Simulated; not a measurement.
The cell comes from COD entry 9008741, which wasn't checked; take it as a given geometry.

ThAs: DFT, PBE, all-electron LAPW, scalar-relativistic.

The relaxation starts from this cell:

```
CELL_PARAMETERS angstrom
0.00000 2.98600 2.98600
2.98600 0.00000 2.98600
2.98600 2.98600 0.00000
ATOMIC_POSITIONS crystal
Th 0.00000 0.00000 0.00000
As 0.50000 0.50000 0.50000
```

Output:

```
The last accepted step is kept in <dir> (removed where the run ends without a failure and the disk answers)
LAPW: plane waves up to 7.359 Å⁻¹, error target 1.0e-3 eV per atom; small_component_spin mean_spin; As in spheres of 1.420 Å, 23 of its electrons in bands, Dirac shells []; Th in spheres of 1.477 Å, 30 of its electrons in bands, Dirac shells []
Engine: dft
Pseudopotentials: kind: all_electron
Pseudopotential: Th, LAPW, valence charge 30, Koelling and Harmon's equation, gaussian nucleus
Pseudopotential: As, LAPW, valence charge 23, Koelling and Harmon's equation, gaussian nucleus
Functional definition: PBE
  parameter kappa = 0.804
  parameter beta = 0.06672455060314922
  exchange = pbe_x(kappa = kappa, mu = beta*pi^2/3)
  correlation = pbe_c(beta = beta)
Crystal: 2 atoms, lattice volume = 53.248 Å³
Basis set: ecut = 206.33832948346904 eV, 339 PW (Γ), exchange–correlation at level 2
Bands: 32, of which v1, the nominal top of the filled ones, is band 27 counted from 1 (26 counted from 0)
Symmetry: 48 space group operations
Space group: Fm-3m (ITA 225), of the structure as read, at distance tolerance 3.8e-5 Å
k-points: 47 of 1000
Non-local potential: Th, projectors of the file, none
Non-local potential: As, projectors of the file, none
Initial density: superposition of atomic densities (chi_scale 0.1, normalization cell, long waves kept (reshape's long-wave potential 0.00 eV rms))
Initial wavefunctions: plane waves of lowest kinetic energy (no species holds an atomic orbital)
Functional: x = pbe(κ = 0.804, μ = 0.2195149727645171), c = pbe(β = 0.06672455060314922)
iter 1 solved again at ethr=1.06e-3 eV; its pass at ethr=1.00e-1 eV (dr2=5.61e-1 eV) is discarded
SCF iter   1: F=—  HF=-780829.641398 eV  |F-HF|=—  |Δ(HF+E_count)|=         —  Δρ=2.25e-2  dr2=5.61e-1  ethr=1.06e-3  ⟨swp⟩=2.0  Hψ=9813  notcnv=0
preconditioner: auto → Kerker (q_TF=auto, 2.726 Å⁻¹)  [metal: Δε(μ)=0.043 eV  Ē_g=11.494 eV  σ=0.050 eV  W_gap=0.21  n_scr=14 (ndim 8)  ℏωp=19.7 eV  f_vac=0.000  D(μ)=1.50/eV (n_scr^D=14)]
SCF iter   2: F=—  HF=-780829.568116 eV  |F-HF|=—  |Δ(HF+E_count)|=   7.33e-2  Δρ=1.69e-2  dr2=3.42e-1  ethr=1.06e-3  ⟨swp⟩=2.0  Hψ=4885  notcnv=0
iter 3 solved again at ethr=2.93e-5 eV; its pass at ethr=6.45e-4 eV (dr2=1.55e-2 eV) is discarded
SCF iter   3: F=—  HF=-780829.510936 eV  |F-HF|=—  |Δ(HF+E_count)|=   5.72e-2  Δρ=4.05e-3  dr2=1.55e-2  ethr=2.93e-5  ⟨swp⟩=2.0  Hψ=7942  notcnv=0
SCF iter   4: F=—  HF=-780829.512855 eV  |F-HF|=—  |Δ(HF+E_count)|=   1.92e-3  Δρ=4.69e-3  dr2=2.99e-2  ethr=2.93e-5  ⟨swp⟩=2.9  Hψ=4955  notcnv=0
SCF iter   5: F=—  HF=-780829.507349 eV  |F-HF|=—  |Δ(HF+E_count)|=         —  Δρ=1.34e-3  dr2=2.38e-3  ethr=2.93e-5  ⟨swp⟩=2.0  Hψ=4630  notcnv=0
the basis was enlarged: its passes take 122.0 KiB over the memory plan, 1 of 1 planned eigensolver slots
SCF iter   6: F=—  HF=-780829.506697 eV  |F-HF|=—  |Δ(HF+E_count)|=   6.52e-4  Δρ=4.83e-4  dr2=1.62e-4  ethr=4.49e-6  ⟨swp⟩=2.1  Hψ=4653  notcnv=0
SCF iter   7: F=—  HF=-780829.506714 eV  |F-HF|=—  |Δ(HF+E_count)|=   1.71e-5  Δρ=1.88e-4  dr2=2.14e-5  ethr=3.06e-7  ⟨swp⟩=2.0  Hψ=4650  notcnv=0
SCF iter   8: F=—  HF=-780829.506716 eV  |F-HF|=—  |Δ(HF+E_count)|=   2.19e-6  Δρ=4.32e-5  dr2=1.39e-6  ethr=4.03e-8  ⟨swp⟩=2.8  Hψ=4690  notcnv=0
SCF iter   9: F=-780829.506716 eV  HF=-780829.506716 eV  |F-HF|=4.90e-8  |Δ(HF+E_count)|=   2.05e-7  Δρ=1.07e-5  dr2=3.43e-8  ethr=2.62e-9  ⟨swp⟩=3.0  Hψ=4769  notcnv=0
SCF 1 converged in 9 iterations: F = -780829.506716 eV  dr2 = 3.43e-8
relax step   1: F+E_penalty+E_count = -780829.50671572 eV  Δ(F+E_penalty+E_count) = +0.000e0 eV  max|allowed force component| = 5.588e-31 eV/Å  Δτ_max = 0.0000 Å  P = +2.063 GPa  Ω = 53.248 Å³  (9 SCF iters, accepted)
Crystal: 2 atoms, lattice volume = 56.341 Å³
Basis set: ecut = 198.7154268139658 eV, 339 PW (Γ), exchange–correlation at level 2
Initial density: handed on by an earlier stage of this run
Initial wavefunctions: those handed on with the density
iter 1 solved again at ethr=6.83e-6 eV; its pass at ethr=1.00e-1 eV (dr2=3.62e-3 eV) is discarded
SCF iter   1: F=—  HF=-780829.492560 eV  |F-HF|=—  |Δ(HF+E_count)|=         —  Δρ=1.72e-3  dr2=4.01e-3  ethr=6.83e-6  ⟨swp⟩=3.1  Hψ=7825  notcnv=0
preconditioner: auto → Kerker (q_TF=auto, 2.701 Å⁻¹)  [metal: Δε(μ)=0.012 eV  Ē_g=11.329 eV  σ=0.050 eV  W_gap=0.06  n_scr=14 (ndim 8)  ℏωp=19.2 eV  f_vac=0.000  D(μ)=1.55/eV (n_scr^D=14)]
SCF iter   2: F=—  HF=-780829.491573 eV  |F-HF|=—  |Δ(HF+E_count)|=   9.87e-4  Δρ=9.99e-4  dr2=1.37e-3  ethr=6.83e-6  ⟨swp⟩=2.0  Hψ=4651  notcnv=0
SCF iter   3: F=—  HF=-780829.491415 eV  |F-HF|=—  |Δ(HF+E_count)|=   1.58e-4  Δρ=6.45e-4  dr2=5.94e-4  ethr=2.58e-6  ⟨swp⟩=2.0  Hψ=4651  notcnv=0
iter 4 solved again at ethr=5.83e-8 eV; its pass at ethr=1.12e-6 eV (dr2=3.09e-5 eV) is discarded
SCF iter   4: F=—  HF=-780829.491374 eV  |F-HF|=—  |Δ(HF+E_count)|=   4.15e-5  Δρ=1.80e-4  dr2=3.06e-5  ethr=5.83e-8  ⟨swp⟩=2.0  Hψ=7762  notcnv=0
SCF iter   5: F=—  HF=-780829.491339 eV  |F-HF|=—  |Δ(HF+E_count)|=   3.45e-5  Δρ=6.94e-5  dr2=3.26e-6  ethr=5.77e-8  ⟨swp⟩=2.0  Hψ=4651  notcnv=0
SCF iter   6: F=—  HF=-780829.491340 eV  |F-HF|=—  |Δ(HF+E_count)|=   1.09e-6  Δρ=2.93e-5  dr2=9.54e-7  ethr=6.16e-9  ⟨swp⟩=2.8  Hψ=4696  notcnv=0
SCF iter   7: F=—  HF=-780829.491339 eV  |F-HF|=—  |Δ(HF+E_count)|=   6.77e-7  Δρ=1.71e-5  dr2=2.26e-7  ethr=1.80e-9  ⟨swp⟩=2.8  Hψ=4695  notcnv=0
SCF iter   8: F=-780829.491339 eV  HF=-780829.491339 eV  |F-HF|=1.82e-8  |Δ(HF+E_count)|=   2.64e-8  Δρ=3.62e-6  dr2=1.69e-8  ethr=4.26e-10  ⟨swp⟩=2.0  Hψ=4651  notcnv=0
SCF 2 converged in 8 iterations: F = -780829.491339 eV  dr2 = 1.69e-8
relax step   2: F+E_penalty+E_count = -780829.49133941 eV  Δ(F+E_penalty+E_count) = +1.538e-2 eV  max|allowed force component| = 5.999e-31 eV/Å  Δτ_max = 0.0000 Å  P = -3.378 GPa  Ω = 56.341 Å³  (8 SCF iters, rejected (line search))
Crystal: 2 atoms, lattice volume = 54.379 Å³
Basis set: ecut = 203.4648823970237 eV, 339 PW (Γ), exchange–correlation at level 2
iter 1 solved again at ethr=2.79e-6 eV; its pass at ethr=1.00e-1 eV (dr2=1.48e-3 eV) is discarded
SCF iter   1: F=—  HF=-780829.513920 eV  |F-HF|=—  |Δ(HF+E_count)|=         —  Δρ=1.12e-3  dr2=1.59e-3  ethr=2.79e-6  ⟨swp⟩=3.0  Hψ=7814  notcnv=0
preconditioner: auto → Kerker (q_TF=auto, 2.717 Å⁻¹)  [metal: Δε(μ)=0.031 eV  Ē_g=11.363 eV  σ=0.050 eV  W_gap=0.16  n_scr=14 (ndim 8)  ℏωp=19.5 eV  f_vac=0.000  D(μ)=1.50/eV (n_scr^D=14)]
SCF iter   2: F=—  HF=-780829.513524 eV  |F-HF|=—  |Δ(HF+E_count)|=   3.96e-4  Δρ=6.54e-4  dr2=5.54e-4  ethr=2.79e-6  ⟨swp⟩=2.0  Hψ=4650  notcnv=0
SCF iter   3: F=—  HF=-780829.513453 eV  |F-HF|=—  |Δ(HF+E_count)|=   7.13e-5  Δρ=4.13e-4  dr2=2.30e-4  ethr=1.04e-6  ⟨swp⟩=2.0  Hψ=4650  notcnv=0
iter 4 solved again at ethr=2.31e-8 eV; its pass at ethr=4.33e-7 eV (dr2=1.22e-5 eV) is discarded
SCF iter   4: F=—  HF=-780829.513436 eV  |F-HF|=—  |Δ(HF+E_count)|=   1.69e-5  Δρ=1.16e-4  dr2=1.21e-5  ethr=2.31e-8  ⟨swp⟩=2.0  Hψ=7759  notcnv=0
SCF iter   5: F=—  HF=-780829.513422 eV  |F-HF|=—  |Δ(HF+E_count)|=   1.40e-5  Δρ=4.40e-5  dr2=1.20e-6  ethr=2.29e-8  ⟨swp⟩=2.0  Hψ=4650  notcnv=0
SCF iter   6: F=—  HF=-780829.513422 eV  |F-HF|=—  |Δ(HF+E_count)|=   3.71e-7  Δρ=1.85e-5  dr2=3.60e-7  ethr=2.26e-9  ⟨swp⟩=2.8  Hψ=4697  notcnv=0
SCF iter   7: F=-780829.513422 eV  HF=-780829.513422 eV  |F-HF|=4.66e-10  |Δ(HF+E_count)|=   2.78e-7  Δρ=1.06e-5  dr2=8.25e-8  ethr=6.80e-10  ⟨swp⟩=2.8  Hψ=4695  notcnv=0
SCF 3 converged in 7 iterations: F = -780829.513422 eV  dr2 = 8.25e-8
relax step   3: F+E_penalty+E_count = -780829.51342207 eV  Δ(F+E_penalty+E_count) = -6.706e-3 eV  max|allowed force component| = 1.003e-30 eV/Å  Δτ_max = 0.0000 Å  P = -0.124 GPa  Ω = 54.379 Å³  (7 SCF iters, accepted)
Crystal: 2 atoms, lattice volume = 54.314 Å³
Basis set: ecut = 203.62875201027975 eV, 339 PW (Γ), exchange–correlation at level 2
iter 1 solved again at ethr=1.42e-9 eV; its pass at ethr=1.00e-1 eV (dr2=7.52e-7 eV) is discarded
SCF iter   1: F=—  HF=-780829.513449 eV  |F-HF|=—  |Δ(HF+E_count)|=         —  Δρ=3.76e-5  dr2=1.76e-6  ethr=1.42e-9  ⟨swp⟩=5.0  Hψ=8221  notcnv=0
preconditioner: auto → Kerker (q_TF=auto, 2.717 Å⁻¹)  [metal: Δε(μ)=0.030 eV  Ē_g=11.382 eV  σ=0.050 eV  W_gap=0.15  n_scr=14 (ndim 8)  ℏωp=19.5 eV  f_vac=0.000  D(μ)=1.49/eV (n_scr^D=14)]
SCF iter   2: F=—  HF=-780829.513448 eV  |F-HF|=—  |Δ(HF+E_count)|=   2.25e-7  Δρ=2.25e-5  dr2=6.34e-7  ethr=1.42e-9  ⟨swp⟩=2.3  Hψ=4667  notcnv=0
SCF iter   3: F=—  HF=-780829.513448 eV  |F-HF|=—  |Δ(HF+E_count)|=   7.89e-8  Δρ=1.46e-5  dr2=2.78e-7  ethr=1.20e-9  ⟨swp⟩=2.0  Hψ=4650  notcnv=0
iter 4 solved again at ethr=4.57e-11 eV; its pass at ethr=5.24e-10 eV (dr2=2.42e-8 eV) is discarded
SCF iter   4: F=-780829.513448 eV  HF=-780829.513448 eV  |F-HF|=3.88e-8  |Δ(HF+E_count)|=   2.67e-8  Δρ=4.85e-6  dr2=2.41e-8  ethr=4.57e-11  ⟨swp⟩=2.0  Hψ=7750  notcnv=0
SCF 4 converged in 4 iterations: F = -780829.513448 eV  dr2 = 2.41e-8
relax step   4: F+E_penalty+E_count = -780829.51344827 eV  Δ(F+E_penalty+E_count) = -2.620e-5 eV  max|allowed force component| = 4.930e-32 eV/Å  Δτ_max = 0.0000 Å  P = -0.004 GPa  Ω = 54.314 Å³  (4 SCF iters, accepted)
iter 1 solved again at ethr=2.36e-11 eV; its pass at ethr=1.00e-1 eV (dr2=1.25e-8 eV) is discarded
SCF iter   1: F=—  HF=-780829.513448 eV  |F-HF|=—  |Δ(HF+E_count)|=         —  Δρ=3.99e-6  dr2=1.54e-8  ethr=2.36e-11  ⟨swp⟩=4.4  Hψ=7946  notcnv=0  reapply=3
SCF iter   2: F=-780829.513448 eV  HF=-780829.513448 eV  |F-HF|=5.12e-9  |Δ(HF+E_count)|=   2.10e-7  Δρ=3.49e-6  dr2=1.38e-8  ethr=2.36e-11  ⟨swp⟩=3.0  Hψ=4828  notcnv=0
SCF 5 converged in 2 iterations: F = -780829.513448 eV  dr2 = 1.38e-8
relax step   5: F+E_penalty+E_count = -780829.51344806 eV  Δ(F+E_penalty+E_count) = +2.137e-7 eV  max|allowed force component| = 2.630e-31 eV/Å  Δτ_max = 0.0000 Å  P = -0.004 GPa  Ω = 54.314 Å³  stress off target by 3.88e-3 GPa  SCF on the basis re-selected at this cell (its energy is not comparable with the rows above)  (2 SCF iters)
basis re-selected at this cell: Δ(F+E_penalty+E_count) = +2.137e-7 eV, ΔP = -0.000 GPa vs the last step (what re-selecting the basis moved, after the strain that the cell walked since its last selection, with what the two solves' SCF thresholds leave and, on support functions, any second-order correction that the steps lacked; it is no measure of the basis error at this ecutwfc). This SCF's stress stands 3.88e-3 GPa from its target on what of the cell is left free (relax.cell.stress_tol is 5.00e-2 GPa) and its largest allowed force component is 2.63e-31 eV/Å (relax.f_tol is 5.00e-3 eV/Å): within both
SCF converged after 2 iterations
Free energy (F): -780829.513448 eV
Harris-Foulkes:  -780829.513448 eV  (|F-HF|=5.12e-9)
Internal energy: -780829.501382 eV  (E = F + TS)
E sigma→0 (E₀):  -780829.507415 eV
Entropy (-TS):   -0.012066 eV (-6.033 meV/atom)
Fermi energy:    17.105825 eV
--- Per-component energies (eV) ---
  E_band       = -3310.804577
  E_kinetic    = 921784.680860
  E_xc         = -14721.608785
  E_electrostatic = -1687892.573457  (all electrons and nuclei)
  E_smearing   = -0.012066  (= −TS)
  E_closure    = 0.000000  (closes the sum)
  E_atoms      = -780814.841556  (free atoms, spherical and without spin; not in F)
  Σ components = -780829.513448   (vs F -780829.513448, Δ=0.00e0)
  Basis errors (estimates in eV, not in F): energy 4.8e-4 per atom: plane waves 4.5e-4 (2.5e-4 summed), levels above the bands 2.0e-15, relativity 3.2e-8, radial functions 3.2e-5, core shells 9.4e-7; eigenvalues (radial functions only) 5.8e-7; not estimated: angular momenta, meshes, grids; target (lapw.basis_error) 1.0e-3; muffin-tin radii As 1.429 Å, Th 1.486 Å
--- Forces (eV/Å), atoms counted from 1 ---
  atom   1  Th     0.00000000    -0.00000000     0.00000000
  atom   2  As     0.00000000    -0.00000000     0.00000000
  max |Σ_I F_I| component: 1.31e-30 eV/Å
--- Stress (GPa, compression-positive) ---
       -0.003879      -0.000000      -0.000000
       -0.000000      -0.003879      -0.000000
       -0.000000      -0.000000      -0.003879
  P = ⅓ Tr σ = -0.0039 GPa (-0.039 kbar)
--- Relaxed structure (4 steps of the walk, 3 accepted, 1 SCFs on fresh bases) ---
  F+E_penalty+E_count = -780829.51344806 eV   max|allowed force component| = 2.630e-31 eV/Å   (the final SCF, on the basis selected at the relaxed cell)
  cell:  # Å, volume = 54.3139 Å³
    - [4.060374588713675e-34, 3.0058008898150006, 3.0058008898150006]
    - [3.0058008898150006, 3.5508373854241136e-34, 3.0058008898150006]
    - [3.0058008898150006, 3.0058008898150006, -4.076297626316472e-34]
  atoms:
    - { symbol: Th, position: [2.1004982762948266e-49, -1.336680721278526e-49, -2.291452665048902e-49] }
    - { symbol: As, position: [0.5, 0.5, 0.5] }
```

The run behind this (2 atoms in its input) took 61 s of wall time on one thread (processor not recorded). The command was `dft run input.yaml --threads 1 --pin off --max-ram 2048MiB --backend cpu --events-out ev --progress --plain --runs-dir out`. The program was a development build.
